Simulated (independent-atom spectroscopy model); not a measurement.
**X-ray fluorescence of SrSeO₃**

Material: SrSeO₃, density 4.661 g/cm³ (from a cell in the Crystallography Open Database). Calculated with the Sherman equation for a thick sample under monochromatic light: primary fluorescence only, ideal detector. Only a fixed set of main lines is modelled (Kα, Kβ; from Sc Lℓ, Lη, Lα, Lβ1-4,6,15, Lγ1-3; from Gd Mα and Mβ, which are rough), and Siegbahn partners within 80 eV are merged at their weighted mean. Lines under 1 keV or 0.3 % are left out.

Input settings:

```yaml
task: "xrf"
elements: ["Sr", "Se", "O"]
counts: [1, 1, 3]
density: 4.661   # g/cm^3
photon_energy: 59.54   # keV
incidence_angle: 45   # deg
take_off_angle: 45   # deg
```

Conditions: 59.54 keV photons, incidence 45°, take-off 45° from the surface.

```tsv
energy (keV)	assignment	relative intensity	depth (μm)
11.208	Se Kα1,2	95.7	45
12.494	Se Kβ1,3	18.9	59
12.652	Se Kβ2	1.1	61
14.142	Sr Kα1,2	100.0	27
15.832	Sr Kβ1,3	20.9	35
16.085	Sr Kβ2	2.8	37
```

The depth is the 1/e sampling depth of each line in this geometry.

No peak is listed for O: its lines are not excited, lie outside the range or fall under the cut.
